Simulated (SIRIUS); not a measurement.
# NbC (Niobocarbide) in SIRIUS: convergence with k mesh

Input of the first run (k mesh 2 × 2 × 2); the others differ in this setting and in those tied to it:

The input sirius.json:

```json
{
  "control": {
    "processing_unit": "cpu",
    "std_evp_solver_name": "lapack",
    "gen_evp_solver_name": "lapack",
    "verbosity": 2,
    "print_forces": true,
    "ortho_rf": true,
    "use_second_variation": true,
    "rmt_max": 3.0,
    "num_bands_to_print": 18,
    "save_wf": true
  },
  "parameters": {
    "electronic_structure_method": "full_potential_lapwlo",
    "xc_functionals": ["XC_LDA_X", "XC_LDA_C_PW"],
    "core_relativity": "dirac",
    "valence_relativity": "iora",
    "num_fv_states": 18,
    "smearing": "fermi_dirac",
    "smearing_width": 0.0018374661,
    "pw_cutoff": 22,
    "gk_cutoff": 4.25,
    "lmax_apw": 12,
    "lmax_rho": 8,
    "lmax_pot": 8,
    "num_mag_dims": 0,
    "auto_rmt": 0,
    "ngridk": [2, 2, 2],
    "shiftk": [0, 0, 0],
    "num_dft_iter": 80,
    "energy_tol": 1e-07,
    "density_tol": 1e-05,
    "use_symmetry": true
  },
  "settings": {"tol_ne": 1e-10},
  "iterative_solver": {"type": "exact"},
  "mixer": {"type": "anderson", "beta": 0.5, "max_history": 8},
  "unit_cell": {
    "lattice_vectors": [[0.0, 4.2226875118, 4.2226875118], [4.2226875118, 0.0, 4.2226875118], [4.2226875118, 4.2226875118, 0.0]],
    "atom_types": ["C", "Nb"],
    "atom_files": {"C": "C.json", "Nb": "Nb.json"},
    "atoms": {"C": [[0.5, 0.5, 0.5]], "Nb": [[0.0, 0.0, 0.0]]}
  }
}
```

Contents of C.json:

```json
{
  "name": "carbon",
  "symbol": "C",
  "number": 6,
  "mass": 12.0107,
  "rmin": 1e-06,
  "rmt": 1.6,
  "nrmt": 800,
  "rinf": 14.98,
  "core": "1s",
  "valence": [
    {"basis": [{"enu": 0.25, "dme": 0, "n": 0, "auto": 0}, {"enu": 0.25, "dme": 1, "n": 0, "auto": 0}]},
    {"l": 0, "n": 1, "basis": [{"enu": 0.249, "dme": 0, "n": 0, "auto": 0}]},
    {"l": 1, "n": 2, "basis": [{"enu": 0.35, "dme": 0, "n": 0, "auto": 0}]},
    {"l": 2, "n": 3, "basis": [{"enu": 0.35, "dme": 0, "n": 0, "auto": 0}]},
    {"l": 3, "n": 4, "basis": [{"enu": 0.35, "dme": 0, "n": 0, "auto": 0}]}
  ],
  "lo": [
    {"l": 0, "basis": [{"enu": 0.249, "dme": 0, "n": 0, "auto": 0}, {"enu": 0.249, "dme": 1, "n": 0, "auto": 0}]},
    {"l": 0, "basis": [{"enu": 0.249, "dme": 1, "n": 0, "auto": 0}, {"enu": 0.249, "dme": 2, "n": 0, "auto": 0}]},
    {
      "l": 0,
      "basis": [{"enu": 0.249, "dme": 0, "n": 0, "auto": 0}, {"enu": 4.9365, "dme": 0, "n": 0, "auto": 0}]
    },
    {"l": 1, "basis": [{"enu": 0.35, "dme": 0, "n": 0, "auto": 0}, {"enu": 0.35, "dme": 1, "n": 0, "auto": 0}]},
    {"l": 1, "basis": [{"enu": 0.35, "dme": 1, "n": 0, "auto": 0}, {"enu": 0.35, "dme": 2, "n": 0, "auto": 0}]},
    {"l": 1, "basis": [{"enu": 0.35, "dme": 0, "n": 0, "auto": 0}, {"enu": 5.7406, "dme": 0, "n": 0, "auto": 0}]},
    {"l": 2, "basis": [{"enu": 0.35, "dme": 0, "n": 0, "auto": 0}, {"enu": 0.35, "dme": 1, "n": 0, "auto": 0}]},
    {"l": 2, "basis": [{"enu": 0.35, "dme": 1, "n": 0, "auto": 0}, {"enu": 0.35, "dme": 2, "n": 0, "auto": 0}]},
    {"l": 2, "basis": [{"enu": 0.35, "dme": 0, "n": 0, "auto": 0}, {"enu": 6.4437, "dme": 0, "n": 0, "auto": 0}]},
    {"l": 3, "basis": [{"enu": 0.35, "dme": 0, "n": 0, "auto": 0}, {"enu": 0.35, "dme": 1, "n": 0, "auto": 0}]}
  ],
  "free_atom": [... radial grid and density of the free atom, the start of the SCF ...]
}
```

Contents of Nb.json:

```json
{
  "name": "niobium",
  "symbol": "Nb",
  "number": 41,
  "mass": 92.90638,
  "rmin": 1e-06,
  "rmt": 2.54,
  "nrmt": 800,
  "rinf": 17.91,
  "core": "1s2s2p3s3p3d",
  "valence": [
    {"basis": [{"enu": 0.25, "dme": 0, "n": 0, "auto": 0}, {"enu": 0.25, "dme": 1, "n": 0, "auto": 0}]},
    {"l": 0, "n": 1, "basis": [{"enu": 0.35, "dme": 0, "n": 0, "auto": 0}]},
    {"l": 1, "n": 2, "basis": [{"enu": 0.35, "dme": 0, "n": 0, "auto": 0}]},
    {"l": 2, "n": 3, "basis": [{"enu": 0.35, "dme": 0, "n": 0, "auto": 0}]},
    {"l": 3, "n": 4, "basis": [{"enu": 0.35, "dme": 0, "n": 0, "auto": 0}]}
  ],
  "lo": [
    {"l": 0, "basis": [{"enu": 0.35, "dme": 0, "n": 0, "auto": 0}, {"enu": 0.35, "dme": 1, "n": 0, "auto": 0}]},
    {
      "l": 0,
      "basis": [{"enu": -1.6746, "dme": 0, "n": 4, "auto": 1}, {"enu": -1.6746, "dme": 1, "n": 4, "auto": 1}]
    },
    {
      "l": 0,
      "basis": [{"enu": -1.6746, "dme": 1, "n": 4, "auto": 1}, {"enu": 0.35, "dme": 0, "n": 0, "auto": 0}]
    },
    {"l": 0, "basis": [{"enu": 0.35, "dme": 0, "n": 0, "auto": 0}, {"enu": 2.83, "dme": 0, "n": 0, "auto": 0}]},
    {"l": 1, "basis": [{"enu": 0.35, "dme": 0, "n": 0, "auto": 0}, {"enu": 0.35, "dme": 1, "n": 0, "auto": 0}]},
    {
      "l": 1,
      "basis": [{"enu": -0.8022, "dme": 0, "n": 4, "auto": 1}, {"enu": -0.8022, "dme": 1, "n": 4, "auto": 1}]
    },
    {
      "l": 1,
      "basis": [{"enu": -0.8022, "dme": 1, "n": 4, "auto": 1}, {"enu": 0.35, "dme": 0, "n": 0, "auto": 0}]
    },
    {"l": 1, "basis": [{"enu": 0.35, "dme": 0, "n": 0, "auto": 0}, {"enu": 3.202, "dme": 0, "n": 0, "auto": 0}]},
    {"l": 2, "basis": [{"enu": 0.35, "dme": 0, "n": 0, "auto": 0}, {"enu": 0.35, "dme": 1, "n": 0, "auto": 0}]},
    {"l": 2, "basis": [{"enu": 0.35, "dme": 1, "n": 0, "auto": 0}, {"enu": 0.35, "dme": 2, "n": 0, "auto": 0}]},
    {"l": 2, "basis": [{"enu": 0.35, "dme": 0, "n": 0, "auto": 0}, {"enu": 2.768, "dme": 0, "n": 0, "auto": 0}]},
    {"l": 3, "basis": [{"enu": 0.35, "dme": 0, "n": 0, "auto": 0}, {"enu": 0.35, "dme": 1, "n": 0, "auto": 0}]},
    {"l": 3, "basis": [{"enu": 0.35, "dme": 0, "n": 0, "auto": 0}, {"enu": 3.047, "dme": 0, "n": 0, "auto": 0}]}
  ],
  "free_atom": [... radial grid and density of the free atom, the start of the SCF ...]
}
```

File sirius_start.json:

```json
{
  "control": {
    "processing_unit": "cpu",
    "std_evp_solver_name": "lapack",
    "gen_evp_solver_name": "lapack",
    "verbosity": 1,
    "print_forces": false,
    "ortho_rf": true,
    "use_second_variation": true,
    "rmt_max": 3.0,
    "num_bands_to_print": 18,
    "save_wf": false
  },
  "parameters": {
    "electronic_structure_method": "full_potential_lapwlo",
    "xc_functionals": ["XC_LDA_X", "XC_LDA_C_PW"],
    "core_relativity": "dirac",
    "valence_relativity": "iora",
    "num_fv_states": 18,
    "smearing": "fermi_dirac",
    "smearing_width": 0.0055123983,
    "pw_cutoff": 22,
    "gk_cutoff": 3.4,
    "lmax_apw": 12,
    "lmax_rho": 8,
    "lmax_pot": 8,
    "num_mag_dims": 0,
    "auto_rmt": 0,
    "ngridk": [1, 1, 1],
    "shiftk": [0, 0, 0],
    "num_dft_iter": 30,
    "energy_tol": 0.01,
    "density_tol": 0.05,
    "use_symmetry": true
  },
  "settings": {"tol_ne": 1e-10},
  "iterative_solver": {"type": "exact"},
  "mixer": {"type": "anderson", "beta": 0.5, "max_history": 8},
  "unit_cell": {
    "lattice_vectors": [[0.0, 4.2226875118, 4.2226875118], [4.2226875118, 0.0, 4.2226875118], [4.2226875118, 4.2226875118, 0.0]],
    "atom_types": ["C", "Nb"],
    "atom_files": {"C": "C.json", "Nb": "Nb.json"},
    "atoms": {"C": [[0.5, 0.5, 0.5]], "Nb": [[0.0, 0.0, 0.0]]}
  }
}
```

Potentials or basis: all-electron FP-LAPW, apw+lo standard.

Command:

```bash
$ OMP_NUM_THREADS=1 sirius.scf --input=sirius_start.json --output=start.json
$ OMP_NUM_THREADS=1 sirius.scf --input=sirius.json --output=output.json --task=1
```

Hardware: 1 thread of Arm Neoverse V1, with other jobs on the host.

```csv
k mesh,"energy less the tightest run, at zero smearing (meV/atom)",SCF cycles,CPU time (s),peak memory (GiB)
2 × 2 × 2,761.49,11,54,0.37
3 × 3 × 3,228.68,9,51,0.38
4 × 4 × 4,82.95,9,41,0.39
6 × 6 × 6,-14.15,7,42,0.41
8 × 8 × 8,-0.59,7,50,0.45
10 × 10 × 10,-9.54,6,56,0.5
12 × 12 × 12,0.00,6,68,0.57
```

Not settled before the last step: the energy (to 1 meV/atom). Meshes of other sizes hit other points, so gaps and Fermi surfaces needn't settle smoothly. The tightest run that finished is the yardstick and may itself not be fully converged.
